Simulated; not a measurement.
Something may be wrong with this calculation of MnGa4.

input.yaml

```yaml
crystal:
  lattice:
    - [-2.77186439, 2.77186439, 2.77186439]
    - [2.77186439, -2.77186439, 2.77186439]
    - [2.77186439, 2.77186439, -2.77186439]
  atoms:
    - { symbol: Ga, position: [0.5, 0.5, 0.5] }
    - { symbol: Ga, position: [0.5, 0.0, 0.0] }
    - { symbol: Ga, position: [0.0, 0.5, 0.0] }
    - { symbol: Ga, position: [0.0, 0.0, 0.5] }
    - { symbol: Mn, position: [0.0, 0.0, 0.0], spin: 4.0 }
hamiltonian:
  xc: pbesol
  pseudopotentials: { kind: paw }
magnetization:
  spin_polarized: true
kpoints:
  mp_grid: { grid: [7, 6, 8] }
scf:
  occupations: { method: fermi_dirac, width: 0.05 }
  max_iter: 100
output:
  forces: true
  stress: true
  eigenvalues: true
relax:
  f_tol: 0.01
  max_steps: 40
  cell: { stress_tol: 0.05 }
```

Potentials or basis: built-in PAW.

Launch:

```sh
$ dft run input.yaml --threads 2 --pin off --max-ram 5632MiB --backend cpu --events-out ev --progress --plain --runs-dir out
```

Output:

```text
Warning: crystal.symmetry: narrowed to the stabiliser of the k-point mesh — unitary ops 48 → 2; excluded 46 operations that carry a point of the 7×6×8 mesh (shift [0, 0, 0]) off the mesh (the run samples exactly the mesh kpoints.mp_grid names, as under crystal.symmetry.detect: false, and its converged state has the mesh's symmetry, not the crystal's; ε∞, the Born charges and the force constants of a linear response (`dielectric:` by the response, `phonons.method: dfpt`) are averaged over those of the crystal's operations that the state keeps within a tolerance, where `mesh_tensors`, `unaveraged_element` or `gamma_mean_max_change_ev_ang2` stands beside them; a row that `dielectric.field_direction` solves alone is averaged likewise, with nothing beside; a Γ-centred mesh of equal divisions is mapped onto itself by every operation and keeps the whole group, as does a half-shifted one under kpoints.further_shifts: images)
Warning: RAYON_NUM_THREADS=2 ignored (pool sized by the plan → 2); use --threads N
The last accepted step is kept in <dir> (removed where the run ends without a failure and the disk answers)
Engine: dft, x86_64-unknown-linux-gnu
Pseudopotentials: kind: paw
Pseudopotential: Ga, paw, valence charge 13, recommended cutoff 420 eV (normal), Ga.paw
Pseudopotential: Mn, paw, valence charge 15, recommended cutoff 420 eV (normal), Mn.paw
[... 42 lines left out ...]
Crystal: 5 atoms, lattice volume = 83.981 Å³
Initial density: handed on by an earlier stage of this run
Starting moments: Σ|m| = 4 μB on 1 of 5 sites; this step starts from the density that it was given
Initial wavefunctions: those handed on with the density
iter 1 solved again at ethr=3.22e-6 eV; its pass at ethr=3.10e-3 eV (dr2=2.16e-3 eV) is discarded
SCF iter   1: F=—  HF=-18842.530652 eV  |F-HF|=—  |Δ(HF+E_count)|=         —  Δρ=1.96e-3 (↑1.96e-3 ↓9.33e-4)  dr2=2.08e-3  dr2_m=1.20e-3  M=0.567 μB ∫|m|=0.762 μB  β_m=0.65  ethr=3.22e-6  ⟨swp⟩=1.6  Hψ=67816  notcnv=0
preconditioner: auto → Kerker (q_TF=auto, 2.528 Å⁻¹)  [metal: Δε(μ)=0.007 eV  Ē_g=15.276 eV  σ=0.050 eV  W_gap=0.04  n_scr=18 (ndim 8)  ℏωp=31.1 eV  f_vac=0.000  D(μ)=2.04/eV (n_scr^D=12)]
spin=Collinear: Kerker preconditioning applied to the charge; magnetization (m = ρ↑ − ρ↓) channel mixes plain (no charge-response kernel on spin).
SCF iter   2: F=—  HF=-18842.530416 eV  |F-HF|=—  |Δ(HF+E_count)|=   2.36e-4  Δρ=9.59e-4 (↑4.70e-4 ↓9.59e-4)  dr2=9.18e-4  dr2_m=2.37e-4  M=0.565 μB ∫|m|=0.756 μB  β_m=0.48  ethr=3.10e-6  ⟨swp⟩=2.0  Hψ=28673  notcnv=0
```

Q: How did it end, and where is the flaw?

A: The run was cut off at its time limit. The input holds a flaw that was put in on purpose: a mesh that breaks the symmetry (kpoints.mp_grid.grid = 7 × 6 × 8).

A sound run on the same cell differs in these lines of the main input:
```diff
@@ -18 +18 @@
-  mp_grid: { grid: [7, 6, 8] }
+  mp_grid: { grid: [7, 7, 7] }
@@ -21 +20,0 @@
-  max_iter: 100
```
